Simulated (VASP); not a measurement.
Set up this calculation in VASP 6.6.1, as the native input.

| Item | Value |
| --- | --- |
| Task | relaxation of cell and atoms |
| Functional | PBE |
| Dispersion | D3(BJ) |
| Potentials or basis | VASP PAW PBE potentials, release 64 (Cu, Au) |
| Cutoff | 600 eV |
| k mesh | 12 × 12 × 12 |
| Occupations | gaussian, width 0.1 eV |
| Spin | no spin polarisation |
| Dipole correction | no |
| Further INCAR settings | ALGO = Fast; EDIFF = 1e-06; IBRION = 2; EDIFFG = -0.01; NSW = 100; ISIF = 3 |

The structure of CuAu3 lies in POSCAR:

```
CuAu3
1.0
    4.0129017800      0.0000000000      0.0000000000
    0.0000000000      4.0129017800      0.0000000000
    0.0000000000      0.0000000000      4.0129017800
Cu Au
1 3
Direct
    0.0000000000      0.0000000000      0.0000000000
    0.5000000000      0.5000000000      0.0000000000
    0.5000000000      0.0000000000      0.5000000000
    0.0000000000      0.5000000000      0.5000000000
```

The cell comes from a database or a generator and needn't be the stable form of this composition.

One way to write it, as run:

INCAR

```
ALGO = Fast
EDIFF = 1E-6
EDIFFG = -0.01
ENCUT = 600
GGA = PE
IBRION = 2
ISIF = 3
ISMEAR = 0
IVDW = 12
LASPH = True
LCHARG = False
LREAL = False
LWAVE = False
NELM = 80
NSW = 100
PREC = Accurate
SIGMA = 0.1
```

KPOINTS

```
k-points
0
Gamma
  12 12 12
```

Potentials or basis: VASP PAW PBE potentials, release 64 (Cu, Au).

Launch:

```sh
$ cat potpaw_PBE.64/Cu/POTCAR potpaw_PBE.64/Au/POTCAR > POTCAR
$ mpirun -np 1 vasp_std > vasp.out
```

Results of the run:

* Relaxed volume: 15.87 Å³/atom
* Relaxed cell: a = 3.989 Å, b = 3.989 Å, c = 3.989 Å, α = 90.00°, β = 90.00°, γ = 90.00°
* Space group after relaxing (to 0.05 Å): Pm-3m (No. 221)
* Energy gained by relaxing: 2.6 meV/atom
* Ionic steps: 5
* Pressure after relaxing: -0.1 GPa
* Band gap on the k mesh: none (metal or under the smearing width)
* Dispersion energy per atom: -0.635 eV

Caveat: pairwise dispersion overbinds metals, which lowers pressure and volume.

It took 8.4 min on 1 thread of Intel(R) Xeon(R) Platinum 8559C (Emerald Rapids), with other jobs on the host, peak memory 0.31 GiB.
